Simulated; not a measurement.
Input and command of a calculation (plane waves; scalar-relativistic PAW potentials unless the input names others):

```yaml
crystal:
  lattice:
    - [5.6840752847, 0.0, 0.0]
    - [-2.8420376423, 4.9225535936, 0.0]
    - [0.0, 0.0, 14.4919037545]
  atoms:
    - { symbol: Ba, position: [0.3333333333, 0.6666666667, 0.1143723622] }
    - { symbol: Ba, position: [0.0, 1.0, 0.25] }
    - { symbol: Ba, position: [0.6666666667, 0.3333333333, 0.3856276378] }
    - { symbol: Ti, position: [0.0, 0.0, 0.0] }
    - { symbol: Ti, position: [0.6666666667, 0.3333333333, 0.1554456566] }
    - { symbol: Ti, position: [0.3333333333, 0.6666666667, 0.3445543434] }
    - { symbol: O, position: [0.8383702348, 0.1616297652, 0.0890447052] }
    - { symbol: O, position: [0.5, 0.5, 0.25] }
    - { symbol: O, position: [0.1616297652, 0.8383702348, 0.4109552948] }
    - { symbol: O, position: [0.8383702348, 0.6767404697, 0.0890447052] }
    - { symbol: O, position: [0.5, 0.0, 0.25] }
    - { symbol: O, position: [0.1616297652, 0.3232595303, 0.4109552948] }
    - { symbol: O, position: [0.3232595303, 0.1616297652, 0.0890447052] }
    - { symbol: O, position: [0.0, 0.5, 0.25] }
    - { symbol: O, position: [0.6767404697, 0.8383702348, 0.4109552948] }
    - { symbol: Ba, position: [0.3333333333, 0.6666666667, 0.8856276378] }
    - { symbol: Ba, position: [0.0, 1.0, 0.75] }
    - { symbol: Ba, position: [0.6666666667, 0.3333333333, 0.6143723622] }
    - { symbol: Ti, position: [0.6666666667, 0.3333333333, 0.8445543434] }
    - { symbol: Ti, position: [0.3333333333, 0.6666666667, 0.6554456566] }
    - { symbol: O, position: [0.8383702348, 0.1616297652, 0.9109552948] }
    - { symbol: O, position: [0.5, 0.5, 0.75] }
    - { symbol: O, position: [0.1616297652, 0.8383702348, 0.5890447052] }
    - { symbol: O, position: [0.8383702348, 0.6767404697, 0.9109552948] }
    - { symbol: O, position: [0.5, 0.0, 0.75] }
    - { symbol: O, position: [0.1616297652, 0.3232595303, 0.5890447052] }
    - { symbol: O, position: [0.3232595303, 0.1616297652, 0.9109552948] }
    - { symbol: O, position: [0.0, 0.5, 0.75] }
    - { symbol: O, position: [0.6767404697, 0.8383702348, 0.5890447052] }
    - { symbol: Ti, position: [1.0, 1.0, 0.5] }
basis:
  ecutwfc: 420
kpoints:
  mp_grid: { grid: [6, 6, 2] }
hamiltonian:
  xc: pbe
scf:
  occupations: { method: tetrahedron_uncorrected }
output:
  forces: true
  eigenvalues: true
  stress: true
total_charge: -1
```

```bash
dft run input.yaml --threads 4 --pin off --max-ram 11264MiB --backend cpu --events-out ev --progress --plain --runs-dir out
```

Abridged log:
```
band count auto-derived: 152 (N_el = 241.0; filled up to band 121; 151 by the electrons, moments and atoms)
Pseudopotentials: kind: paw
Pseudopotential: Ba, paw, valence charge 10, recommended cutoff 420 eV (normal)
Pseudopotential: Ti, paw, valence charge 12, recommended cutoff 420 eV (normal)
Pseudopotential: O, paw, valence charge 6, recommended cutoff 420 eV (normal)
Functional definition: PBE
Crystal: 30 atoms, lattice volume = 405.486 Å³
Basis set: ecut = 420 eV, 7945 PW (Γ), exchange–correlation on 80×80×200 points (8 copies of the dense FFT grid, shifted against one another)
Bands: 152, of which v1, the nominal top of the filled ones, is band 121 counted from 1 (120 counted from 0)
Symmetry: 24 space group operations
Space group: P63/mmc (ITA 194), of the structure as read, at distance tolerance 7.4e-5 Å
k-points: 14 of 72
Initial density: superposition of atomic densities (neutral atoms scaled as one to the charged cell's electrons: chi_scale 0, normalization atom), corrected by the library's trained network
Initial wavefunctions: pseudopotential atomic-orbital guess
Functional: x = pbe(κ = 0.804, μ = 0.21951497), c = pbe(β = 0.06672455)
SCF iter   1: F=—  HF=-60939.275600 eV  |F-HF|=—  |Δ(HF+E_count)|=         —  Δρ=8.70e-3  dr2=2.76e-1  ethr=1.77e-3  ⟨swp⟩=5.1  Hψ=8464  notcnv=0  defer=120
SCF iter   2: F=—  HF=-60939.226864 eV  |F-HF|=—  |Δ(HF+E_count)|=   4.87e-2  Δρ=3.35e-3  dr2=4.18e-2  ethr=1.14e-4  ⟨swp⟩=2.0  Hψ=3317  notcnv=0  defer=337
SCF iter   3: F=—  HF=-60939.222764 eV  |F-HF|=—  |Δ(HF+E_count)|=   4.10e-3  Δρ=1.60e-3  dr2=1.22e-2  ethr=1.73e-5  ⟨swp⟩=3.0  Hψ=3636  notcnv=0  defer=337
SCF iter   4: F=—  HF=-60939.222725 eV  |F-HF|=—  |Δ(HF+E_count)|=   3.97e-5  Δρ=7.47e-4  dr2=4.04e-3  ethr=5.05e-6  ⟨swp⟩=2.4  Hψ=2595  notcnv=0  defer=337
SCF iter   5: F=—  HF=-60939.222494 eV  |F-HF|=—  |Δ(HF+E_count)|=   2.30e-4  Δρ=3.67e-4  dr2=8.02e-4  ethr=1.67e-6  ⟨swp⟩=2.3  Hψ=3250  notcnv=0  defer=337
SCF iter   6: F=—  HF=-60939.222399 eV  |F-HF|=—  |Δ(HF+E_count)|=   9.55e-5  Δρ=1.44e-4  dr2=2.71e-4  ethr=3.33e-7  ⟨swp⟩=2.6  Hψ=3460  notcnv=0  defer=337
SCF iter   7: F=—  HF=-60939.222394 eV  |F-HF|=—  |Δ(HF+E_count)|=   4.77e-6  Δρ=1.25e-4  dr2=9.10e-5  ethr=1.12e-7  ⟨swp⟩=3.1  Hψ=2970  notcnv=0  defer=337
SCF iter   8: F=—  HF=-60939.221602 eV  |F-HF|=—  |Δ(HF+E_count)|=   7.92e-4  Δρ=4.34e-5  dr2=1.74e-5  ethr=3.78e-8  ⟨swp⟩=2.5  Hψ=2967  notcnv=0  defer=337
SCF iter   9: F=—  HF=-60939.221602 eV  |F-HF|=—  |Δ(HF+E_count)|=   3.10e-7  Δρ=1.49e-5  dr2=2.74e-6  ethr=7.20e-9  ⟨swp⟩=2.3  Hψ=3006  notcnv=0  defer=337
SCF iter  10: F=—  HF=-60939.221602 eV  |F-HF|=—  |Δ(HF+E_count)|=   2.94e-7  Δρ=6.10e-6  dr2=4.07e-7  ethr=1.14e-9  ⟨swp⟩=2.6  Hψ=3459  notcnv=0  defer=337
SCF iter  11: F=—  HF=-60939.221602 eV  |F-HF|=—  |Δ(HF+E_count)|=   3.28e-8  Δρ=4.41e-6  dr2=1.21e-7  ethr=4.15e-11  ⟨swp⟩=9.5  Hψ=10370  notcnv=0
SCF iter  12: F=—  HF=-60939.221602 eV  |F-HF|=—  |Δ(HF+E_count)|=  5.09e-10  Δρ=4.64e-6  dr2=1.12e-7  ethr=4.15e-11  ⟨swp⟩=4.0  Hψ=7228  notcnv=0
SCF iter  13: F=-60939.221602 eV  HF=-60939.221602 eV  |F-HF|=3.72e-9  |Δ(HF+E_count)|=   1.72e-8  Δρ=7.63e-7  dr2=6.99e-9  ethr=4.15e-11  ⟨swp⟩=2.4  Hψ=5940  notcnv=0
SCF 1 converged in 13 iterations: F = -60939.221602 eV  dr2 = 6.99e-9
SCF converged after 13 iterations
Free energy (F): -60939.221602 eV
Harris-Foulkes:  -60939.221602 eV  (|F-HF|=3.72e-9)
Internal energy: -60939.215040 eV  (E = F + TS)
E sigma→0 (E₀):  -60939.221602 eV
Entropy (-TS):   -0.006562 eV (-0.219 meV/atom)
Fermi energy:    11.892485 eV
--- Forces (eV/Å), atoms counted from 1 ---
  atom   1  Ba     0.00000000     0.00000000     0.00497532
  atom   2  Ba     0.00000000     0.00000000     0.00000000
  atom   3  Ba     0.00000000     0.00000000    -0.00497532
  atom   4  Ti     0.00000000     0.00000000     0.00000000
  atom   5  Ti     0.00000000     0.00000000    -0.07989816
  atom   6  Ti     0.00000000     0.00000000     0.07989816
  atom   7  O     -0.04749420     0.02742079     0.11709838
  atom   8  O      0.00000000     0.00000000     0.00000000
  atom   9  O      0.04749420    -0.02742079    -0.11709838
  atom  10  O      0.00000000    -0.05484157     0.11709838
  atom  11  O      0.00000000     0.00000000     0.00000000
  atom  12  O      0.00000000     0.05484157    -0.11709838
  atom  13  O      0.04749420     0.02742079     0.11709838
  atom  14  O      0.00000000     0.00000000     0.00000000
  atom  15  O     -0.04749420    -0.02742079    -0.11709838
  atom  16  Ba     0.00000000     0.00000000    -0.00497532
  atom  17  Ba     0.00000000     0.00000000     0.00000000
  atom  18  Ba     0.00000000     0.00000000     0.00497532
  atom  19  Ti     0.00000000     0.00000000     0.07989816
  atom  20  Ti     0.00000000     0.00000000    -0.07989816
  atom  21  O     -0.04749420     0.02742079    -0.11709838
  atom  22  O      0.00000000     0.00000000     0.00000000
  atom  23  O      0.04749420    -0.02742079     0.11709838
  atom  24  O      0.00000000    -0.05484157    -0.11709838
  atom  25  O      0.00000000     0.00000000     0.00000000
  atom  26  O      0.00000000     0.05484157     0.11709838
  atom  27  O      0.04749420     0.02742079    -0.11709838
  atom  28  O      0.00000000     0.00000000     0.00000000
  atom  29  O     -0.04749420    -0.02742079     0.11709838
  atom  30  Ti     0.00000000     0.00000000     0.00000000
--- Stress (GPa, compression-positive) ---
       -4.651284       0.000000       0.000000
        0.000000      -4.651284       0.000000
        0.000000       0.000000      -1.150848
  P = ⅓ Tr σ = -3.4845 GPa (-34.845 kbar)
```

Apart from outputs, empty bands and the relaxation, which only the reference makes, the input differs from a reference run on usual settings in total_charge: not typed → -1; scf.occupations.width: 0.05 → not typed; scf.occupations.method: "gaussian" → "tetrahedron_uncorrected". The reference, at the same geometry, ended its own course with pressure -1.74 GPa, largest force 0.007 eV/Å, gap on the mesh 1.61 eV. This run converged in 13 SCF iterations with a total energy on another zero, pressure -3.48 GPa (with the neutralising background of the charged cell), largest force 0.129 eV/Å, no gap on the mesh.

It took 48 s on 4 threads of Intel(R) Xeon(R) Processor @ 2.50GHz (Skylake/Cascade Lake) (shared host), peak memory 1.9 GiB.